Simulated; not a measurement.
**LuTe under changes of volume**

One of the cells (26.477 Å³/atom); the others are scaled copies at fixed shape and fractional positions:

```xyz
2
Lattice="0.0000 2.9805 2.9805 2.9805 0.0000 2.9805 2.9805 2.9805 0.0000" Properties=species:S:1:pos:R:3 pbc="T T T"
Lu    0.0000    0.0000    0.0000
Te    2.9805    2.9805    2.9805
```

- Program: an electronic-structure code
- Functional: PBE
- Potentials or basis: built-in PAW
- Cutoff: 420 eV (not typed: the program's choice for these potentials)
- k mesh: 8 × 8 × 8
- Occupations: fermi-dirac, width 0.05 eV
- Spin: no spin polarisation

```csv
volume (Å³/atom),energy over the lowest point (meV/atom),pressure (GPa)
24.888,68.39,8.7
25.418,?,?
25.947,24.23,4.8
26.477,11.11,3.1
27.006,3.23,1.7
27.536,0.00,0.3
28.066,0.86,-0.8
```

Q: What does the run at 25.418 Å³/atom give?

A: Energy over the lowest point 43.11 meV/atom; pressure 6.6 GPa.

Worked out: A Birch-Murnaghan fit of order 3 (a polynomial in V^(-2/3)) to the other rows has its minimum at 27.68 Å³/atom with B0 = V·E''(V) = 64 GPa and B' = 4.7. It gives 43.05 meV/atom at 25.418 Å³/atom, against the run's 43.11, and -dE/dV = 6.6 GPa, against 6.6.

Energies are extrapolated to zero smearing.

Time and hardware: 7 timed runs behind this (PBE single point; inputs of 2 atoms) took 1.5 to 2.6 s of wall time each (median 1.7 s), on 2 threads of Arm Neoverse V1. Launch command: `dft run input.yaml --threads 2 --pin off --max-ram 5120MiB --backend cpu --events-out ev --progress --plain --runs-dir out`. The hosts were shared, so the times are rough. The program was a development build.
